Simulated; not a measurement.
Runs of the program on MgS (Niningerite). The structure is cubic, space group Fm-3m (No. 225). Conventional cell: a = 5.203 Å, b = 5.203 Å, c = 5.203 Å, α = 90.00°, β = 90.00°, γ = 90.00°. S (site symmetry m-3m) is surrounded by 6 Mg at 2.60 Å. Around Mg (site symmetry m-3m) lie 6 S at 2.60 Å.

| task | level | potentials or basis | cell | k mesh | cutoff (eV) | basis error allowed | gap on the mesh (eV) | pressure (GPa) |
| --- | --- | --- | --- | --- | --- | --- | --- | --- |
| band structure | LDA | all-electron LAPW, scalar-relativistic | as given | 9 × 9 × 9 | 184 | 0.001 eV/atom | (a) | -3.3 |
| band structure | PBE | all-electron LAPW, scalar-relativistic | as given | 9 × 9 × 9 | 184 | 0.001 eV/atom | 2.92 | 1.2 |
| band structure | r2SCAN | all-electron LAPW, scalar-relativistic | as given | 9 × 9 × 9 | 184 | 0.001 eV/atom | 3.59 | (b) |
| single point | PBE | all-electron PAW datasets made for the crystal | as given | 6 × 6 × 6 | 200 | - | 2.78 | 1.2 |
| single point | HSE06 | all-electron PAW datasets made for the crystal | as given | 6 × 6 × 6 | 220 | - | 3.80 | -0.4 |
| band structure | PBEsol | all-electron LAPW, scalar-relativistic | as given | 9 × 9 × 9 | 184 | 0.001 eV/atom | 2.83 | -1.0 |
| single point | PBE0 | all-electron PAW datasets made for the crystal | as given | 6 × 6 × 6 | 220 | - | 4.52 | -0.4 |
| single point | PBE | all-electron LAPW, scalar-relativistic | as given | 9 × 9 × 9 | 184 | 0.001 eV/atom | 2.92 | 1.2 |
| single point | PBE | all-electron LAPW, scalar-relativistic | atoms moved at random, drawn with an rms of 0.05 Å | 9 × 9 × 9 | 197 | 0.001 eV/atom | 2.92 | 1.4 |

Alike in all rows: no spin polarisation; smearing fermi-dirac 0.05 eV.

Q: Fill in the values left out.

A: (a) 2.69; (b) 0.0.

Caveats: the mesh misses the band edges, which the band path finds closer together (some runs); an odd mesh through Γ misses points on the zone boundary, where band edges often lie (some runs).

The runs don't all hold the same shells in valence.

Wall-clock times with 2 atoms in the input: PBEsol band structure, 4.2 s; LDA band structure, 4.2 s; r2SCAN band structure, 5.3 s; PBE band structure, 6.2 s; PBE single point (3 runs), 2 to 95 s each; HSE06 single point, 41 s; PBE0 single point, 43 s. They ran on one thread of AMD EPYC 7R43 (Zen 3). Launch command: `dft run input.yaml --threads 1 --pin off --max-ram 3072MiB --backend cpu --events-out ev --progress --plain --runs-dir out`. This isn't a like-for-like benchmark. The hosts were shared with other jobs. The program was a development build.
